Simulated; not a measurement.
## RbTh3F13: do the settings matter for the field gradients?

This input was run with an electronic-structure code:

```yaml
crystal:
  lattice:
    - [8.176, 0.0, 0.0]
    - [0.0, 7.4453, 0.0]
    - [0.0, 0.0, 8.649]
  atoms:
    - { symbol: Rb, position: [0.5, 0.8959, 0.6959] }
    - { symbol: Rb, position: [0.5, 0.1041, 0.1959] }
    - { symbol: Th, position: [0.0, 0.8918, 0.0] }
    - { symbol: Th, position: [0.0, 0.1082, 0.5] }
    - { symbol: Th, position: [0.74717, 0.39799, 0.8343] }
    - { symbol: Th, position: [0.74717, 0.60201, 0.3343] }
    - { symbol: Th, position: [0.25283, 0.60201, 0.3343] }
    - { symbol: Th, position: [0.25283, 0.39799, 0.8343] }
    - { symbol: F, position: [0.0, 0.591, 0.46] }
    - { symbol: F, position: [0.0, 0.409, 0.96] }
    - { symbol: F, position: [0.0, 0.963, 0.737] }
    - { symbol: F, position: [0.0, 0.037, 0.237] }
    - { symbol: F, position: [0.5, 0.77, 0.366] }
    - { symbol: F, position: [0.5, 0.23, 0.866] }
    - { symbol: F, position: [0.197, 0.889, 0.457] }
    - { symbol: F, position: [0.197, 0.111, 0.957] }
    - { symbol: F, position: [0.803, 0.111, 0.957] }
    - { symbol: F, position: [0.803, 0.889, 0.457] }
    - { symbol: F, position: [0.256, 0.827, 0.144] }
    - { symbol: F, position: [0.256, 0.173, 0.644] }
    - { symbol: F, position: [0.744, 0.173, 0.644] }
    - { symbol: F, position: [0.744, 0.827, 0.144] }
    - { symbol: F, position: [0.698, 0.548, 0.596] }
    - { symbol: F, position: [0.698, 0.452, 0.096] }
    - { symbol: F, position: [0.302, 0.452, 0.096] }
    - { symbol: F, position: [0.302, 0.548, 0.596] }
    - { symbol: F, position: [0.0, 0.636, 0.179] }
    - { symbol: F, position: [0.0, 0.364, 0.679] }
    - { symbol: F, position: [0.824, 0.696, 0.865] }
    - { symbol: F, position: [0.824, 0.304, 0.365] }
    - { symbol: F, position: [0.176, 0.304, 0.365] }
    - { symbol: F, position: [0.176, 0.696, 0.865] }
    - { symbol: F, position: [0.5, 0.547, 0.848] }
    - { symbol: F, position: [0.5, 0.453, 0.348] }
kpoints:
  mp_grid: { grid: [3, 3, 3] }
scf:
  occupations: { method: fermi_dirac, width: 0.02 }
  max_iter: 50
hamiltonian:
  xc: pbe
  pseudopotentials: { kind: paw }
  hubbard: { sites: [{ species: Th, l: f, u_eff: 20.0 }] }
output:
  forces: true
  stress: true
  populations: true
  efg: { quadrupole_moments_barn: { Rb: 0.1335 }, contact_densities: true }
```

It converged. Of its output the block on the nuclei alone is shown, without the SCF iterations, energies, forces and stress (one atom of each set):

```
--- PAW observables at the nuclei: V_zz in 10²¹ V/m², potentials from the cell's mean, atoms counted from 1 ---
  atom   1  Rb V_zz =    -3.408002   η = 0.7736   by run symmetry: allowed   C_q = -11.0011 MHz
            electrostatic potential = -5309.207470 V   contact ρ = 361967.825883 e/Å³
  atom   3  Th V_zz =   -15.534853   η = 0.7266   by run symmetry: allowed
            electrostatic potential = -20409.968018 V   contact ρ = 31074811.714358 e/Å³
  atom   5  Th V_zz =   +12.188868   η = 0.9270   by run symmetry: allowed
            electrostatic potential = -20410.014485 V   contact ρ = 31074818.124450 e/Å³
  atom   9  F  V_zz =    +5.871687   η = 0.1620   by run symmetry: allowed
            electrostatic potential = -740.910304 V   contact ρ = 3127.343556 e/Å³
  atom  11  F  V_zz =    +6.728962   η = 0.2086   by run symmetry: allowed
            electrostatic potential = -740.897336 V   contact ρ = 3127.047797 e/Å³
  atom  13  F  V_zz =    +3.636058   η = 0.4003   by run symmetry: allowed
            electrostatic potential = -740.585088 V   contact ρ = 3127.146507 e/Å³
  atom  15  F  V_zz =    +5.406200   η = 0.4100   by run symmetry: allowed
            electrostatic potential = -740.775331 V   contact ρ = 3127.124667 e/Å³
  atom  19  F  V_zz =    +4.368363   η = 0.9002   by run symmetry: allowed
            electrostatic potential = -741.027153 V   contact ρ = 3127.195304 e/Å³
  atom  23  F  V_zz =    +6.183153   η = 0.2112   by run symmetry: allowed
            electrostatic potential = -740.728854 V   contact ρ = 3127.005418 e/Å³
  atom  27  F  V_zz =    -3.918718   η = 0.1627   by run symmetry: allowed
            electrostatic potential = -740.204728 V   contact ρ = 3127.114472 e/Å³
  atom  29  F  V_zz =    +5.559588   η = 0.4628   by run symmetry: allowed
            electrostatic potential = -740.744896 V   contact ρ = 3127.116755 e/Å³
  atom  33  F  V_zz =    +5.181863   η = 0.3688   by run symmetry: allowed
            electrostatic potential = -740.539881 V   contact ρ = 3127.135382 e/Å³
```

Task: Can these gradients be trusted, and how do they compare with a run on standard settings?

Result: No. Against the standard input the change is `hamiltonian.hubbard`: not typed → {sites: [{species: Th, l: f, u_eff: 20.0}]}; `scf.max_iter`: not typed → 50. A site carries the number of its first atom; V_zz in 10²¹ V/m².

```csv
site,V_zz standard,η standard,V_zz here,η here
Rb,-3.37,0.79,-3.41,0.77
Th3,-15.21,0.76,-15.53,0.73
Th5,12.51,0.83,12.19,0.93
F9,4.92,0.18,5.87,0.16
F11,6.05,0.22,6.73,0.21
F13,3.16,0.58,3.64,0.40
F15,5.01,0.34,5.41,0.41
F19,3.96,0.89,4.37,0.90
F23,5.51,0.25,6.18,0.21
F27,-3.32,0.16,-3.92,0.16
F29,4.95,0.46,5.56,0.46
F33,4.28,0.45,5.18,0.37
```

The largest change of V_zz is on F9, from 4.92 to 5.87. In per cent, |V_zz| changes by +1 on Rb, -3 to +2 on Th, +8 to +21 on F (all sites that start above 0.5). Where |V_zz| stays above 0.1, η moves most on F13, from 0.58 to 0.40. At these positions the changed run has forces up to 1.9 eV/Å, so its atoms aren't at their own equilibrium. Its pressure is 12 GPa, against 3 GPa in the reference run. SCF iterations: 8 and 11. The changed input holds an enormous U, so its numbers aren't properties of the crystal.

On the reference run: The largest force is 1.1 eV/Å, so the atoms aren't at the calculated equilibrium and relaxing them would move these values. Spin–orbit coupling is left out, which shifts gradients on Th by tens of per cent.

Cost: of two timed runs behind this (inputs of 34 atoms), the shorter needed 88 s of wall time and the longer 2.1 min, on one thread of Intel Xeon Platinum 8559C (Emerald Rapids). Launch command: `dft run input.yaml --threads 1 --pin off --max-ram 3072MiB --backend cpu --events-out ev --progress --plain --runs-dir out`. The hosts were shared with other jobs. The program was a development build.
